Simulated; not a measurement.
# WO3 (database structure): how the settings move a relaxation

Question: which choices in the input matter for WO3 (database structure)?

Computed with an electronic-structure code (reference: DFT PBE+U, plane waves, PAW, scalar-relativistic, collinear spin, unless a step's input says otherwise).

### 1 Starting point

The structure is tetragonal, space group P4/nmm (No. 129). The conventional cell has a = 5.558 Å, b = 5.558 Å, c = 3.745 Å, α = 90.00°, β = 90.00°, γ = 90.00°. O (site symmetry 4mm) has 2 W at 1.68 to 2.06 Å as nearest neighbours. W (site symmetry 4mm) is surrounded by 6 O at 1.68 to 2.06 Å. Around O (site symmetry 2/m) lie 2 W at 1.98 Å.

Structure file:

```xyz
8
Lattice="5.5580 0.0000 0.0000 0.0000 5.5580 0.0000 0.0000 0.0000 3.7450" Properties=species:S:1:pos:R:3 pbc="T T T"
O     1.3895    1.3895    1.7901
O     4.1685    4.1685    1.9549
W     1.3895    1.3895    3.4720
W     4.1685    4.1685    0.2730
O     0.0000    0.0000    0.0000
O     2.7790    0.0000    0.0000
O     2.7790    2.7790    0.0000
O     0.0000    2.7790    0.0000
```

### 2 Baseline

input.yaml

```yaml
crystal:
  lattice:
    - [5.558, 0.0, 0.0]
    - [0.0, 5.558, 0.0]
    - [0.0, 0.0, 3.745]
  atoms:
    - { symbol: O, position: [0.25, 0.25, 0.478] }
    - { symbol: O, position: [0.75, 0.75, 0.522] }
    - { symbol: W, position: [0.25, 0.25, 0.9271] }
    - { symbol: W, position: [0.75, 0.75, 0.0729] }
    - { symbol: O, position: [0.0, 0.0, 0.0] }
    - { symbol: O, position: [0.5, 0.0, 0.0] }
    - { symbol: O, position: [0.5, 0.5, 0.0] }
    - { symbol: O, position: [0.0, 0.5, 0.0] }
kpoints:
  mp_grid: { grid: [3, 3, 5], shift: [0, 0, 0] }
magnetization:
  spin_polarized: true
scf:
  occupations: { method: fermi_dirac }
hamiltonian:
  pseudopotentials: { kind: paw }
  xc: pbe
  hubbard:
    projectors: all-electron-ortho-atomic
    sites: [{ species: W, l: d, u_eff: 1.35 }]
    double_counting: amf
basis:
  ecutwfc: 420
output:
  forces: true
  stress: true
  eigenvalues: true
  write_density: true
  write_potential: true
  elf: true
  volumetric_format: npy
relax:
  max_steps: 40
  cell: {}
```

Launch:

```console
$ dft run input.yaml --threads 1 --pin off --max-ram 2560MiB --backend cpu --events-out ev --progress --plain --runs-dir out
```

Standard output, shortened:

```text
Warning: RAYON_NUM_THREADS=1 ignored (pool sized by the plan → 1); use --threads N
O: projections on atomic orbitals take those of the free atom [He] 2s2 2p4, of charge +0.00 (hamiltonian.pseudopotentials.projection_atoms); the dataset's partial waves leave at most 1.9e-8 of an orbital's norm unspanned inside its sphere
W: projections on atomic orbitals take those of the free atom [Kr 4d10 4f14] 5s2 5p6 5d4 6s2, of charge +0.00 (hamiltonian.pseudopotentials.projection_atoms); the dataset's partial waves leave at most 6.5e-5 of an orbital's norm unspanned inside its sphere
band count auto-derived: 44 (N_el = 64.0; filled up to band 32; 40 by the electrons, moments and atoms)
[...]
Pseudopotentials: kind: paw
Pseudopotential: O, paw, valence charge 6, recommended cutoff 420 eV (normal), O.paw
Pseudopotential: W, paw, valence charge 14, recommended cutoff 420 eV (normal), W.paw
Functional definition: PBE
[...]
Crystal: 8 atoms, lattice volume = 115.688 Å³
Basis set: ecut = 420 eV, 2265 PW (Γ), exchange–correlation on 80×80×54 points (8 copies of the dense FFT grid, shifted against one another)
Bands: 44, of which v1, the nominal top of the filled ones, is band 32 counted from 1 (31 counted from 0)
Symmetry: 16 space group operations
Space group: P4/nmm (ITA 129), of the structure as read, at distance tolerance 4.9e-5 Å
k-points: 9 of 45
[...]
  atom   2  O      0.00000000     0.00000000     0.00007420
  atom   3  W      0.00000000     0.00000000     0.00014727
  atom   4  W      0.00000000     0.00000000    -0.00014727
  atom   5  O      0.00000000     0.00000000    -0.00000000
  atom   6  O      0.00000000     0.00000000     0.00000000
  atom   7  O      0.00000000     0.00000000    -0.00000000
  atom   8  O      0.00000000     0.00000000    -0.00000000
[...]
--- Stress (GPa, compression-positive) ---
        0.001121       0.000000       0.000000
        0.000000       0.001121       0.000000
        0.000000       0.000000       0.013386
  P = ⅓ Tr σ = 0.0052 GPa (0.052 kbar)
--- Band table (eV; the first three rows and the last of 18) ---
[...]
Occupation matrices written to <dir>
--- Relaxed structure (9 steps of the walk, 9 accepted, 3 SCFs on fresh bases) ---
  F+E_penalty+E_count = -24176.74475017 eV   max|allowed force component| = 1.473e-4 eV/Å   (the final SCF, on the basis selected at the relaxed cell)
  cell:  # Å, volume = 114.6741 Å³
    - [5.3426686591114025, -1.304366636441411e-34, 0.0]
    - [-1.304366636441411e-34, 5.3426686591114025, 0.0]
    - [0.0, 0.0, 4.017435404366809]
  atoms:
    - { symbol: O, position: [0.25, 0.25, 0.4952259114956124] }
    - { symbol: O, position: [0.75, 0.75, 0.5047740885043877] }
    - { symbol: W, position: [0.25, 0.25, 0.9310735972394302] }
    - { symbol: W, position: [0.75, 0.75, 0.06892640276056973] }
    - { symbol: O, position: [-8.551731977028388e-35, 1.542048513133847e-34, 3.4740790573634323e-19] }
    - { symbol: O, position: [0.5, -1.4040051229248315e-34, 3.4740790573634323e-19] }
    - { symbol: O, position: [0.5, 0.5, 3.4740790573634323e-19] }
    - { symbol: O, position: [-2.4868748334191915e-35, 0.5, 3.4740790573634323e-19] }
```

Wall time 52 s (1 thread of Arm Neoverse V1, shared host); peak memory 0.43 GiB.

### 3 Changing settings: dr2_threshold 1.0e-05, f_tol 0.02, max_displacement 0.05

input.yaml, as its differences from that of step 2:

```diff
@@ -20,2 +20,3 @@
   occupations: { method: fermi_dirac }
+  convergence: { dr2_threshold: 1.0e-05 }
 hamiltonian:
@@ -40 +41,3 @@
   cell: {}
+  f_tol: 0.02
+  max_displacement: 0.05
```

Launch:

```console
$ dft run input.yaml --threads 1 --pin off --max-ram 2560MiB --backend cpu --events-out ev --progress --plain --runs-dir out
```

Standard output, shortened:

```text
Warning: scf.convergence.dr2_threshold = 1e-5 eV is looser than this run's default, which is 1e-7 eV or tighter. The error in the forces grows as the threshold's square root, so leave the key out unless less accurate forces are enough
Warning: relax.cell: scf.convergence.dr2_threshold = 1e-5 eV is looser than the 8e-10 eV advised for a relaxation that steers and ends on the stress (1e-10 eV for each atom of the cell: 8). What an SCF threshold leaves in a stress goes as its square root, and in the free energy as the [...]
Warning: RAYON_NUM_THREADS=1 ignored (pool sized by the plan → 1); use --threads N
[...]
O: projections on atomic orbitals take those of the free atom [He] 2s2 2p4, of charge +0.00 (hamiltonian.pseudopotentials.projection_atoms); the dataset's partial waves leave at most 1.9e-8 of an orbital's norm unspanned inside its sphere
W: projections on atomic orbitals take those of the free atom [Kr 4d10 4f14] 5s2 5p6 5d4 6s2, of charge +0.00 (hamiltonian.pseudopotentials.projection_atoms); the dataset's partial waves leave at most 6.5e-5 of an orbital's norm unspanned inside its sphere
[...]
  atom   8  O      0.00000000     0.00000000     0.00000000
[...]
--- Stress (GPa, compression-positive) ---
       -0.001843       0.000000       0.000000
        0.000000      -0.001843       0.000000
        0.000000       0.000000       0.013204
  P = ⅓ Tr σ = 0.0032 GPa (0.032 kbar)
--- Band table (eV; the first three rows and the last of 18) ---
[...]
Occupation matrices written to <dir>
--- Relaxed structure (9 steps of the walk, 9 accepted, 3 SCFs on fresh bases) ---
  F+E_penalty+E_count = -24176.74473033 eV   max|allowed force component| = 1.270e-3 eV/Å   (the final SCF, on the basis selected at the relaxed cell)
  cell:  # Å, volume = 114.6791 Å³
    - [5.342670345095278, 8.375406823465904e-34, 0.0]
    - [8.375406823465904e-34, 5.342670345095278, 0.0]
    - [0.0, 0.0, 4.0176085465374864]
  atoms:
    - { symbol: O, position: [0.25, 0.25, 0.49524257281688255] }
    - { symbol: O, position: [0.75, 0.75, 0.5047574271831173] }
    - { symbol: W, position: [0.25, 0.25, 0.9310607473839025] }
    - { symbol: W, position: [0.75, 0.75, 0.06893925261609743] }
    - { symbol: O, position: [-3.73586401815849e-35, -2.2198612281811316e-35, 2.171299410852145e-19] }
    - { symbol: O, position: [0.5, 2.761290796030189e-35, 2.171299410852145e-19] }
    - { symbol: O, position: [0.5, 0.5, 2.171299410852145e-19] }
    - { symbol: O, position: [-5.360152721705659e-35, 0.5, 2.171299410852145e-19] }
```

Wall time 52 s (1 thread of Arm Neoverse V1, shared host); peak memory 0.43 GiB.

The changed convergence setting and walk settings doesn't alter the result here (within 0.5 meV/atom).

### 4 Changed: xc r2scan, ecutwfc 700 eV

input.yaml, as its differences from that of step 2:

```diff
@@ -22,3 +22,3 @@
   pseudopotentials: { kind: paw }
-  xc: pbe
+  xc: r2scan
   hubbard:
@@ -28,3 +28,3 @@
 basis:
-  ecutwfc: 420
+  ecutwfc: "700 eV"
 output:
```

Launch:

```console
$ dft run input.yaml --threads 1 --pin off --max-ram 2560MiB --backend cpu --events-out ev --progress --plain --runs-dir out
```

Standard output, shortened:

```text
Warning: RAYON_NUM_THREADS=1 ignored (pool sized by the plan → 1); use --threads N
O: projections on atomic orbitals take those of the free atom [He] 2s2 2p4, of charge +0.00 (hamiltonian.pseudopotentials.projection_atoms); the dataset's partial waves leave at most 1.9e-8 of an orbital's norm unspanned inside its sphere
W: projections on atomic orbitals take those of the free atom [Kr 4d10 4f14] 5s2 5p6 5d4 6s2, of charge +0.00 (hamiltonian.pseudopotentials.projection_atoms); the dataset's partial waves leave at most 6.5e-5 of an orbital's norm unspanned inside its sphere
band count auto-derived: 44 (N_el = 64.0; filled up to band 32; 40 by the electrons, moments and atoms)
[...]
[... 1 set-up line as earlier in the session ...]
Pseudopotential: O, paw, valence charge 6, recommended cutoff 500 eV (meta_gga), O.paw
Pseudopotential: W, paw, valence charge 14, recommended cutoff 500 eV (meta_gga), W.paw
Functional definition: r2SCAN
[...]
--- Relaxed structure (7 steps of the walk, 7 accepted, 1 SCFs on fresh bases) ---
  F+E_penalty+E_count = -24208.93229528 eV   max|allowed force component| = 1.296e-3 eV/Å   (the final SCF, on the basis selected at the relaxed cell)
  cell:  # Å, volume = 111.5382 Å³
    - [5.300175553706997, -1.53520520565374e-33, 0.0]
    - [-1.53520520565374e-33, 5.300175553706997, 0.0]
    - [0.0, 0.0, 3.970481081302335]
  atoms:
    - { symbol: O, position: [0.24999999999999997, 0.24999999999999997, 0.49200432258264015] }
    - { symbol: O, position: [0.75, 0.75, 0.5079956774173598] }
    - { symbol: W, position: [0.24999999999999997, 0.24999999999999997, 0.9298925144444284] }
    - { symbol: W, position: [0.75, 0.75, 0.07010748555557159] }
    - { symbol: O, position: [-4.3855794995773576e-35, 1.380645398015094e-34, 4.632105409817909e-19] }
    - { symbol: O, position: [0.49999999999999994, -1.5214170856558485e-34, 4.632105409817909e-19] }
    - { symbol: O, position: [0.49999999999999994, 0.49999999999999994, 4.632105409817909e-19] }
    - { symbol: O, position: [-6.551297770973584e-35, 0.49999999999999994, 4.632105409817909e-19] }
```

It took 1.9 min on 1 thread of Arm Neoverse V1, shared host; peak memory 0.96 GiB.

A change of functional puts the total energy on another scale; the gap on the mesh goes from 0.63 to 0.96 eV and the final volume goes from 114.67 to 111.54 Å³. The cutoff changed too. Cost: 63 SCF cycles against 87, 1.9 min against 52 s.

### 5 Changing settings: lower_state_search light, hubbard.sites [{species: W, l: d, u_eff: 5.0}], projectors left out

input.yaml, as its differences from that of step 2:

```diff
@@ -20,2 +20,3 @@
   occupations: { method: fermi_dirac }
+  lower_state_search: light
 hamiltonian:
@@ -23,6 +24,3 @@
   xc: pbe
-  hubbard:
-    projectors: all-electron-ortho-atomic
-    sites: [{ species: W, l: d, u_eff: 1.35 }]
-    double_counting: amf
+  hubbard: { sites: [{ species: W, l: d, u_eff: 5.0 }], double_counting: amf }
 basis:
@@ -33,6 +31,2 @@
   eigenvalues: true
-  write_density: true
-  write_potential: true
-  elf: true
-  volumetric_format: npy
 relax:
```

Launch:

```console
$ dft run input.yaml --threads 1 --pin off --max-ram 2560MiB --backend cpu --events-out ev --progress --plain --runs-dir out
```

Standard output, shortened:

```text
Warning: RAYON_NUM_THREADS=1 ignored (pool sized by the plan → 1); use --threads N
O: projections on atomic orbitals take those of the free atom [He] 2s2 2p4, of charge +0.00 (hamiltonian.pseudopotentials.projection_atoms); the dataset's partial waves leave at most 1.9e-8 of an orbital's norm unspanned inside its sphere
W: projections on atomic orbitals take those of the free atom [Kr 4d10 4f14] 5s2 5p6 5d4 6s2, of charge +0.00 (hamiltonian.pseudopotentials.projection_atoms); the dataset's partial waves leave at most 6.5e-5 of an orbital's norm unspanned inside its sphere
band count auto-derived: 44 (N_el = 64.0; filled up to band 32; 40 by the electrons, moments and atoms)
[...]
[... 4 set-up lines as earlier in the session ...]
[...]
Occupation matrices written to <dir>
--- Relaxed structure (9 steps of the walk, 9 accepted, 3 SCFs on fresh bases) ---
  F+E_penalty+E_count = -24176.75371301 eV   max|allowed force component| = 4.681e-5 eV/Å   (the final SCF, on the basis selected at the relaxed cell)
  cell:  # Å, volume = 114.6733 Å³
    - [5.341011871191247, -1.8535736412588478e-34, 0.0]
    - [-1.8535736412588478e-34, 5.341011871191247, 0.0]
    - [0.0, 0.0, 4.019900835631906]
  atoms:
    - { symbol: O, position: [0.25, 0.25, 0.4953260237364856] }
    - { symbol: O, position: [0.7499999999999999, 0.7499999999999999, 0.5046739762635145] }
    - { symbol: W, position: [0.25, 0.25, 0.9307220837242685] }
    - { symbol: W, position: [0.7499999999999999, 0.7499999999999999, 0.06927791627573167] }
    - { symbol: O, position: [-3.979507323690565e-35, -3.7894782351310425e-36, 5.211118586045148e-19] }
    - { symbol: O, position: [0.5, -3.1943815763281975e-35, 5.211118586045147e-19] }
    - { symbol: O, position: [0.5, 0.5, 5.211118586045148e-19] }
    - { symbol: O, position: [-9.475017437358487e-36, 0.5, 5.211118586045148e-19] }
```

Wall time 49 s (1 thread of Arm Neoverse V1, shared host); peak memory 0.44 GiB.

Changing the search for lower states and Hubbard U moves the energy by -1.1 meV/atom, and the gap on the mesh goes from 0.63 to 0.73 eV. The U term adds an energy of its own, so the shift says nothing about which run is better.

### 6 Changing settings: occupations.method cold, occupations.width 0.001

input.yaml, as its differences from that of step 2:

```diff
@@ -19,3 +19,3 @@
 scf:
-  occupations: { method: fermi_dirac }
+  occupations: { method: cold, width: 0.001 }
 hamiltonian:
@@ -33,6 +33,2 @@
   eigenvalues: true
-  write_density: true
-  write_potential: true
-  elf: true
-  volumetric_format: npy
 relax:
```

Launch:

```console
$ dft run input.yaml --threads 1 --pin off --max-ram 2560MiB --backend cpu --events-out ev --progress --plain --runs-dir out
```

Standard output, shortened:

```text
Warning: RAYON_NUM_THREADS=1 ignored (pool sized by the plan → 1); use --threads N
O: projections on atomic orbitals take those of the free atom [He] 2s2 2p4, of charge +0.00 (hamiltonian.pseudopotentials.projection_atoms); the dataset's partial waves leave at most 1.9e-8 of an orbital's norm unspanned inside its sphere
W: projections on atomic orbitals take those of the free atom [Kr 4d10 4f14] 5s2 5p6 5d4 6s2, of charge +0.00 (hamiltonian.pseudopotentials.projection_atoms); the dataset's partial waves leave at most 6.5e-5 of an orbital's norm unspanned inside its sphere
band count auto-derived: 44 (N_el = 64.0; filled up to band 32; 40 by the electrons, moments and atoms)
[...]
[... 4 set-up lines as earlier in the session ...]
[...]
Occupation matrices written to <dir>
--- Relaxed structure (9 steps of the walk, 9 accepted, 3 SCFs on fresh bases) ---
  F+E_penalty+E_count = -24176.74284677 eV   max|allowed force component| = 1.995e-4 eV/Å   (the final SCF, on the basis selected at the relaxed cell)
  cell:  # Å, volume = 114.6664 Å³
    - [5.342522835187273, 3.398218342307887e-34, 0.0]
    - [3.6728218447166055e-34, 5.342522835187273, 0.0]
    - [0.0, 0.0, 4.017383495057558]
  atoms:
    - { symbol: O, position: [0.25, 0.25, 0.495275008944634] }
    - { symbol: O, position: [0.7499999999999999, 0.7499999999999999, 0.5047249910553661] }
    - { symbol: W, position: [0.25, 0.25, 0.931135686413349] }
    - { symbol: W, position: [0.7499999999999999, 0.7499999999999999, 0.06886431358665082] }
    - { symbol: O, position: [-1.1640735708754715e-35, -1.5777596000601412e-35, -2.3160527049089546e-19] }
    - { symbol: O, position: [0.5, 2.300229679658726e-35, -2.3160527049089546e-19] }
    - { symbol: O, position: [0.5, 0.5, -2.3160527049089546e-19] }
    - { symbol: O, position: [-2.9778626231698133e-36, 0.5, -2.3160527049089546e-19] }
```

Run time: 49 s. Hardware: 1 thread of Arm Neoverse V1, shared host; peak memory 0.44 GiB.

Changing the smearing leaves the energy as it was (-0.3 meV/atom).

### 7 Side by side

```csv
run,ending,energy change,pressure (GPa),gap (eV),force (eV/Å),cycles,time
reference,converged,0,0.0,0.63,0.00,87,52 s
"1: dr2_threshold 1.0e-05, f_tol 0.02, max_displacement 0.05",converged,0.0 meV/atom,0.0,0.63,0.00,61,52 s
"2: xc r2scan, ecutwfc 700 eV",converged,not comparable,0.0,0.96,0.00,63,1.9 min
"3: lower_state_search light, hubbard.sites [{species: W, l: d, u_eff: 5.0}], projectors left out",converged,-1.1 meV/atom (U changed: no physical gain or loss),0.0,0.73,0.00,89,49 s
"4: occupations.method cold, occupations.width 0.001",converged,-0.3 meV/atom (σ→0),0.0,0.62,0.00,87,49 s
```

Times don't compare one to one where runs were asked for different outputs or read a saved state (see the inputs); cycles may leave out searches for a lower state.

A changed U is a change of model: its shifts are not errors of convergence. The gap of the reference lacks spin-orbit coupling, though the cell holds W.

The reference has limits of its own: spin-orbit coupling, which can shrink the gap with elements this heavy, is left out.
